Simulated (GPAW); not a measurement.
# TaSe2 (P-3m1) in GPAW: further runs, part 2 of 2

GPAW 26.7.0. The steps go on from the part before.

## (3) Single point, PBE

Contents of run.py:

```python
from ase.dft.bandgap import bandgap
from ase.io import read, write
from ase.units import Bohr, GPa
from gpaw import GPAW, PW
from gpaw.elf import elf_from_dft_calculation

atoms = read('POSCAR')

calc = GPAW(mode=PW(600),
            xc='PBE',
            kpts={'size': (9, 9, 4), 'gamma': True},
            occupations={'name': 'methfessel-paxton', 'order': 0, 'width': 0.025},
            nbands=25,
            convergence={'density': 1e-05, 'energy': 1e-05},
            maxiter=150,
            txt='gpaw.txt')
atoms.calc = calc
energy = atoms.get_potential_energy()
forces = atoms.get_forces()
stress = atoms.get_stress()
calc.write('gs.gpw')
write('result.traj', atoms)
print(f'Energy: {energy:.6f} eV')
print('Forces (eV/A):')
print(forces.round(4))
print('Stress (GPa):', (stress / GPa).round(3))
print('Fermi level:', round(calc.get_fermi_level(), 4), 'eV')
print(f'Gap: {bandgap(calc)[0]:.4f} eV, direct: {bandgap(calc, direct=True)[0]:.4f} eV')

# fields on the real-space grid
write('density.cube', atoms, data=calc.get_pseudo_density() * Bohr**3)
write('potential.cube', atoms, data=calc.get_electrostatic_potential())
write('elf.cube', atoms, data=elf_from_dft_calculation(calc).data)
```

Contents of POSCAR:

```
TaSe2
1.0
    3.5098476785      0.0000000000      0.0000000000
   -1.7549238393      3.0396172530      0.0000000000
    0.0000000000      0.0000000000      6.5995988500
Ta Se
1 2
Direct
    0.0000000000      0.0000000000      0.0000000000
    0.3333333333      0.6666666667      0.2466072700
    0.6666666667      0.3333333333      0.7533927300
```

Potentials or basis: GPAW PAW data sets (gpaw-data 1.2.1), pw.

On the command line:

```bash
OMP_NUM_THREADS=1 python run.py
```

gpaw.txt:

```text
__  _  _
 | _ |_)|_||  |
 |__||  | ||/\| - 26.7.0

Input parameters:
  mode=PW(ecut=600.0),
  convergence={'density': 1e-05, 'energy': 1e-05},
  kpts=MonkhorstPack(size=(9, 9, 4), gamma=True),
  maxiter=150,
  nbands=25,
  occupations=Occupations(name='methfessel-paxton', order=0, width=0.025),
  xc=XC(name='PBE')

Diagonalizing LCAO Hamiltonian
Converting LCAO to pw mode

            Se

         Se

       Ta

Atoms  # Å, Bohr magnetons
|   | symbol |         x |        y |        z |    initial magnetic moments |
|---|--------|-----------|----------|----------|-----------------------------|
| 0 |     Ta |  0.000000 | 0.000000 | 0.000000 | ( 0.0000,  0.0000,  0.0000) |
| 1 |     Se | -0.000000 | 2.026412 | 1.627509 | ( 0.0000,  0.0000,  0.0000) |
| 2 |     Se |  1.754924 | 1.013206 | 4.972090 | ( 0.0000,  0.0000,  0.0000) |

Unit cell  # Å
| periodic |         x |        y |        z |  lengths |     angles |
|----------|-----------|----------|----------|----------|------------|
|      yes |  3.509848 | 0.000000 | 0.000000 | 3.509848 |  90.000000 |
|      yes | -1.754924 | 3.039617 | 0.000000 | 3.509848 |  90.000000 |
|      yes |  0.000000 | 0.000000 | 6.599599 | 6.599599 | 120.000000 |

Number of symmetries: 12
Symmetry operations  # r_c * U_cc + t_c -> r_c
|    | kind |            matrix            |
|----|------|------------------------------|
|  0 |  σ   |  1, 1, 0,  0,-1, 0,  0, 0, 1 |
|  1 |  S6  |  1, 1, 0, -1, 0, 0,  0, 0,-1 |
|  2 |  E   |  1, 0, 0,  0, 1, 0,  0, 0, 1 |
|  3 |  C2  |  1, 0, 0, -1,-1, 0,  0, 0,-1 |
|  4 |  C2  |  0, 1, 0,  1, 0, 0,  0, 0,-1 |
|  5 |  C3  |  0, 1, 0, -1,-1, 0,  0, 0, 1 |
|  6 |  S6  |  0,-1, 0,  1, 1, 0,  0, 0,-1 |
|  7 |  σ   |  0,-1, 0, -1, 0, 0,  0, 0, 1 |
|  8 |  σ   | -1, 0, 0,  1, 1, 0,  0, 0, 1 |
|  9 |  i   | -1, 0, 0,  0,-1, 0,  0, 0,-1 |
| 10 |  C3  | -1,-1, 0,  1, 0, 0,  0, 0, 1 |
| 11 |  C2  | -1,-1, 0,  0, 1, 0,  0, 0,-1 |

BZ-sampling:
  Number of BZ points: 324
  Number of IBZ points: 43

  Monkhorst-Pack size: [9, 9, 4]
  Monkhorst-Pack shift: [0.0, 0.0, 0.125]

K-points  # in reciprocal-cell coordinates
|     |                                coordinates |     weight |
|-----|--------------------------------------------|------------|
|   0 | (  0.00000000,   0.00000000,   0.00000000) | 0.00308642 |
|   1 | (  0.00000000,   0.00000000,   0.25000000) | 0.00617284 |
|   2 | (  0.00000000,   0.00000000,   0.50000000) | 0.00308642 |
|   3 | (  0.11111111,   0.00000000,  -0.25000000) | 0.01851852 |
|   4 | (  0.11111111,   0.00000000,   0.00000000) | 0.01851852 |
|   5 | (  0.11111111,   0.00000000,   0.25000000) | 0.01851852 |
|   6 | (  0.11111111,   0.00000000,   0.50000000) | 0.01851852 |
|   7 | (  0.22222222,  -0.11111111,   0.00000000) | 0.01851852 |
|   8 | (  0.22222222,  -0.11111111,   0.25000000) | 0.03703704 |
|   9 | (  0.22222222,  -0.11111111,   0.50000000) | 0.01851852 |
| ... |                                            |            |
|  42 | (  0.44444444,   0.44444444,   0.50000000) | 0.01851852 |

Plane wave coefficients: 2370
Cutoff: 600.0 eV

Spin-components: 1 (collinear spins)
Bands:           25
Projectors:      16
Spin-degeneracy: 2
Datatype:        complex128

Parallelization:
  kpt:    1
  domain: 1
  band:   1

Density:
  Valence electrons: 25.0
  Components: 1
  Grid points: [20 20 40]
  Charge: 0.0  # |e|

Potential:
  Grid points: [20 20 40]

species:
  Ta:
    name:    Tantalum
    Z:       73.0
    valence: 13
    core:    60
    charge:  0.0  # [|e|]
    compensation charges:
      type: gauss
      rc: 0.42  # [Å]
      lmax: 2
    cutoffs:
      filter: 2.36  # [Å]
      core: 3.45  # [Å]
    projectors
    | kind |    occ | energy [eV] | rcut [Å] |
    |------|--------|-------------|----------|
    |   5s |  2.000 |     -72.790 |    1.365 |
    |   6s |  2.000 |      -5.429 |    1.365 |
    |   5p |  6.000 |     -39.427 |    1.349 |
    |   6p |  0.000 |      -1.396 |    1.349 |
    |   5d |  3.000 |      -3.603 |    1.307 |
    |    d |        |      23.609 |    1.307 |

    Using partial waves for Ta as LCAO basis

  Se:
    name:    Selenium
    Z:       34.0
    valence: 6
    core:    28
    charge:  0.0  # [|e|]
    compensation charges:
      type: gauss
      rc: 0.27  # [Å]
      lmax: 2
    cutoffs:
      filter: 1.77  # [Å]
      core: 2.67  # [Å]
    projectors
    | kind |    occ | energy [eV] | rcut [Å] |
    |------|--------|-------------|----------|
    |   4s |  2.000 |     -17.277 |    0.847 |
    |   4p |  4.000 |      -6.512 |    1.005 |
    |    s |        |       9.935 |    0.847 |
    |    p |        |      20.699 |    1.005 |
    |    d |        |       0.000 |    0.847 |

    Using partial waves for Se as LCAO basis

Reference energy: -556379.505662  # eV

eigensolver:
  PPCG
  Converge bands: occupied
  niter=2

density mixing:
  MSR1-Mixer
  Pratt-step length: 0.05
  Maximum mixing coefficient: 0.75
  Old densities: 10
  SVD Regularization: 0.005
  Good broyden scale: 1.0
  Trust region scale: 1.0
  Backstep threshold: 4.0
  History deletion threshold: 6.0
  Fourier metric: weight=20.0, sigma=0.015

occupation numbers:
  Methfessel-Paxton:
    width: 0.0250  # eV
    order: 0

poisson solver:
  ecut: 4800.0  # eV

xc functional:
  name: PBE with 2 nearest neighbor stencil

convergence criteria:
- Maximum integral of absolute [dens]ity change: 1e-05 electrons / valence electron
- Maximum [total energy] change in last 3 cyles: 1e-05 eV / valence electron
- Maximum integral of absolute [eigenst]ate change: 4e-08 eV^2 / valence electron
maximum number of iterations: 150

SCF iterations
|iter     | |      energy | eigst |  dens |
|---------|-|-------------|-------|-------|
|iter:   1| |  -19.540297 | -0.04 |       |
|iter:   2| |  -19.464947 | -2.33 | -1.17 |
|iter:   3| |  -19.245379 | -1.94 | -1.21 |
|iter:   4| |  -19.233417 | -2.73 | -1.62 |
|iter:   5| |  -19.229524 | -3.62 | -1.95 |
|iter:   6| |  -19.228584 | -4.01 | -2.21 |
|iter:   7| |  -19.228605 | -5.45 | -3.13 |
|iter:   8| |  -19.228606c| -6.95 | -3.82 |
|iter:   9| |  -19.228607c| -7.94c| -4.36 |
|iter:  10| |  -19.228607c| -8.61c| -5.23c|

Converged in 10 steps
Energy contributions relative to reference atoms: (reference = -556379.505662)

Energy contributions:
  Kinetic:          23.089420
  Coulomb:         -24.347028
  Zero:             -0.259170
  External:          0.000000
  Xc:              -17.711178
  Entropy:          -0.001302
  Spinorbit:         0.000000
  ----------------------------
  Free energy:     -19.229257
  Extrapolated:    -19.228607

dipole moment: (-6.298727, -10.909716, -23.687110)  # |e|*Ang

Fermi level: 7.091
Eigenvalues  # (at kpt = [0.000, 0.000, 0.000])
| band index |      eig [eV] | occ [0-2] |
|------------|---------------|-----------|
|          0 |       -61.600 |     2.000 |
|        ... |               |           |
|          5 |        -6.183 |     2.000 |
|          6 |         0.776 |     2.000 |
|          7 |         3.879 |     2.000 |
|          8 |         3.879 |     2.000 |
|          9 |         5.784 |     2.000 |
|         10 |         6.963 |     2.000 |
[... 8 lines left out ...]
|         19 |        16.227 |     0.000 |
|         20 |        16.227 |     0.000 |
|        ... |               |           |
|         24 |        20.328 |     0.000 |

No gap
No difference between direct/indirect transitions

Forces  # eV/Ang
|        x |        y |        z |
|----------|----------|----------|
|  0.00000 |  0.00000 |  0.00000 |  # Ta   0
|  0.00000 |  0.00000 |  0.33781 |  # Se   1
| -0.00000 | -0.00000 | -0.33781 |  # Se   2

Stress tensor  # eV/Ang^3
|         x |         y |         z |
|-----------|-----------|-----------|
| -0.004058 | -0.000000 |  0.000000 |
| -0.000000 | -0.004058 | -0.000000 |
|  0.000000 | -0.000000 | -0.017819 |

# Writing to gs.gpw (mode='')
```

What came out:

```
Free energy            : -19.2293 eV
Pressure               : 1.4 GPa
Largest force          : 0.338 eV/Å
Band gap on the k mesh : none (metal or under the smearing width)
```

Forces in eV/Å, atoms in the order of the input:
```
Ta   0.000  0.000  0.000
Se   0.000  0.000  0.338
Se   0.000  0.000 -0.338
```

Stress tensor (GPa, compression positive):
```
0.65 0.00 0.00
0.00 0.65 0.00
0.00 0.00 2.85
```

Levels at points of the mesh, in eV from the Fermi level:
```csv
k point,band 9,band 10,band 11,band 12,band 13,band 14,band 15,band 16,band 17,band 18
"(0.00, 0.00, 0.00)",-3.21,-1.31,-0.13,-0.13,-0.03,0.16,0.16,3.89,3.89,4.28
"(0.00, 0.00, 0.50)",-3.19,-3.16,-0.22,-0.22,0.15,0.15,0.72,4.11,4.11,5.36
```

Caveat: this functional lacks dispersion, which binds the layers, so the pressure and a relaxed spacing across them are unreliable. The run has no spin-orbit coupling, so splittings on Ta are missing.

## (4) Single point, PBE

run.py: that of step 3 with these lines changed.

```diff
@@ -11,3 +11,3 @@
             kpts={'size': (9, 9, 4), 'gamma': True},
-            occupations={'name': 'methfessel-paxton', 'order': 0, 'width': 0.025},
+            occupations={'name': 'methfessel-paxton', 'order': 0, 'width': 0.026000000000000002},
             nbands=25,
```

POSCAR is that of step 3.

On the command line:

```bash
OMP_NUM_THREADS=1 python run.py
```

The run converged. Its results:

```
Free energy            : -19.2293 eV
Pressure               : 1.4 GPa
Largest force          : 0.338 eV/Å
Band gap on the k mesh : none (metal or under the smearing width)
```

Forces in eV/Å, atoms in the order of the input:
```
Ta   0.000  0.000  0.000
Se   0.000  0.000  0.338
Se   0.000  0.000 -0.338
```

Stress tensor (GPa, compression positive):
```
0.65 0.00 0.00
0.00 0.65 0.00
0.00 0.00 2.86
```

Levels at points of the mesh, in eV from the Fermi level:
| k point | band 11 | band 12 | band 13 | band 14 | band 15 | band 16 |
| --- | --- | --- | --- | --- | --- | --- |
| (0.00, 0.00, 0.00) | -0.13 | -0.13 | -0.03 | 0.16 | 0.16 | 3.89 |
| (0.00, 0.00, 0.50) | -0.22 | -0.22 | 0.15 | 0.15 | 0.72 | 4.11 |

Caveat: this functional lacks dispersion, which binds the layers, so the pressure and a relaxed spacing across them are unreliable. The run has no spin-orbit coupling, so splittings on Ta are missing.

## (5) Single point, PBE

Contents of run.py:

```python
from ase import Atoms
from ase.dft.bandgap import bandgap
from ase.io import write
from ase.units import GPa
from gpaw import GPAW, PW

atoms = Atoms(['Ta', 'Se', 'Se'],
              cell=[[3.5098476785, 0.0, 0.0],
                    [-1.7549238393, 3.039617253, 0.0],
                    [0.0, 0.0, 6.59959885]],
              scaled_positions=[[0.0, 0.0, 0.0],
                                [0.3333333333, 0.6666666667, 0.24660727],
                                [0.6666666667, 0.3333333333, 0.75339273]],
              pbc=True)

calc = GPAW(mode=PW(600),
            xc='PBE',
            kpts={'size': (9, 9, 4), 'gamma': True},
            occupations={'name': 'methfessel-paxton', 'order': 0, 'width': 0.027000000000000003},
            nbands=25,
            convergence={'density': 1e-05, 'energy': 1e-05},
            maxiter=150,
            txt='gpaw.txt')
atoms.calc = calc
energy = atoms.get_potential_energy()
forces = atoms.get_forces()
stress = atoms.get_stress()
calc.write('gs.gpw')
write('result.traj', atoms)
print(f'Energy: {energy:.6f} eV')
print('Forces (eV/A):')
print(forces.round(4))
print('Stress (GPa):', (stress / GPa).round(3))
print('Fermi level:', round(calc.get_fermi_level(), 4), 'eV')
print(f'Gap: {bandgap(calc)[0]:.4f} eV, direct: {bandgap(calc, direct=True)[0]:.4f} eV')
```

On the command line:

```bash
OMP_NUM_THREADS=1 python run.py
```

Hardware: 1 thread of Arm Neoverse V2, shared host.

The run converged. Its results:

- Free energy: -19.2294 eV
- Pressure: 1.4 GPa
- Largest force: 0.338 eV/Å
- Band gap on the k mesh: none (metal or under the smearing width)

Forces on the atoms (eV/Å):
```
Ta   0.000  0.000  0.000
Se   0.000  0.000  0.338
Se   0.000  0.000 -0.338
```

Stress tensor (GPa, compression positive):
```
0.65 0.00 0.00
0.00 0.65 0.00
0.00 0.00 2.86
```

Levels at points of the mesh, in eV from the Fermi level:
```
           k point  band 9  band 10  band 11  band 12  band 13  band 14  band 15  band 16  band 17  band 18
(0.00, 0.00, 0.00)   -3.21    -1.31    -0.13    -0.13    -0.03     0.16     0.16     3.89     3.89     4.28
(0.00, 0.00, 0.50)   -3.19    -3.16    -0.22    -0.22     0.15     0.15     0.72     4.11     4.11     5.36
```

Caveat: this functional lacks dispersion, which binds the layers, so the pressure and a relaxed spacing across them are unreliable.

## (6) Summary

| task | level | potentials or basis | smearing | data set | gap on the mesh (eV) | pressure (GPa) | largest force (eV/Å) |
| --- | --- | --- | --- | --- | --- | --- | --- |
| electron localisation function | mBEEF | GPAW PAW data sets (gpaw-data 1.2.1), other valence, pw | fermi-dirac 0.05 eV | Ta 5 | none | -1.1 | 0.23 |
| single point | PBE | GPAW PAW data sets (gpaw-data 1.2.1), pw | gaussian 0.025 eV | - | none | 1.4 | 0.34 |
| single point | PBE | GPAW PAW data sets (gpaw-data 1.2.1), pw | gaussian 0.026 eV | - | none | 1.4 | 0.34 |
| single point | PBE | GPAW PAW data sets (gpaw-data 1.2.1), pw | gaussian 0.027 eV | - | none | 1.4 | 0.34 |

Alike in all rows: no spin polarisation; cell as given; k mesh 9 × 9 × 4; cutoff (eV) 600.

Caveats: this functional lacks dispersion, which binds the layers, so the pressure and a relaxed spacing across them are unreliable (some runs); the PAW data sets were made with another functional, which shifts forces and pressure a little (some runs).

Absolute energies hang on the potentials; compare differences alone.
